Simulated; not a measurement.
Set up this calculation, as the native input.

| Item | Value |
| --- | --- |
| Task | single point |
| Functional | PBE |
| Potentials or basis | built-in PAW |
| Cutoff | 420 eV (not typed: the program's choice for these potentials) |
| k mesh | 8 × 8 × 8 |
| Occupations | fermi-dirac, width 0.05 eV |
| Spin | no spin polarisation |

Crystal: LiPb.

```
Pb Li
1.0
     2.49350    1.43962    2.06267
    -2.49350    1.43962    2.06267
     0.00000   -2.87925    2.06267
Pb Li
1 1
Direct
  0.99630 0.99446 0.99675
  0.49442 0.50779 0.50616
```

The cell isn't the ideal one: atoms moved at random, drawn with an rms of 0.05 Å.

One way to write it, as run:

input.yaml

```yaml
crystal:
  lattice:
    - [2.4935, 1.4396228962, 2.0626666667]
    - [-2.4935, 1.4396228962, 2.0626666667]
    - [0.0, -2.8792457924, 2.0626666667]
  atoms:
    - { symbol: Pb, position: [-0.003705, -0.005536, -0.003253] }
    - { symbol: Li, position: [0.494424, 0.507793, 0.506165] }
hamiltonian:
  xc: pbe
  pseudopotentials: { kind: paw }
kpoints:
  mp_grid: { grid: [8, 8, 8] }
scf:
  occupations: { method: fermi_dirac, width: 0.05 }
output:
  forces: true
  stress: true
  eigenvalues: true
```

Potentials or basis: built-in PAW.

Run with:

```console
$ dft run input.yaml --threads 2 --pin off --max-ram 5120MiB --backend cpu --events-out ev --progress --plain --runs-dir out
```

Results of the run:

```json
{
 "Pressure": "1.0 GPa",
 "Largest force": "0.088 eV/Å",
 "Band gap on the k mesh": "none (metal or under the smearing width)"
}
```

It took 7.3 s on 2 threads of Arm Neoverse V1 (shared host), peak memory 0.45 GiB.
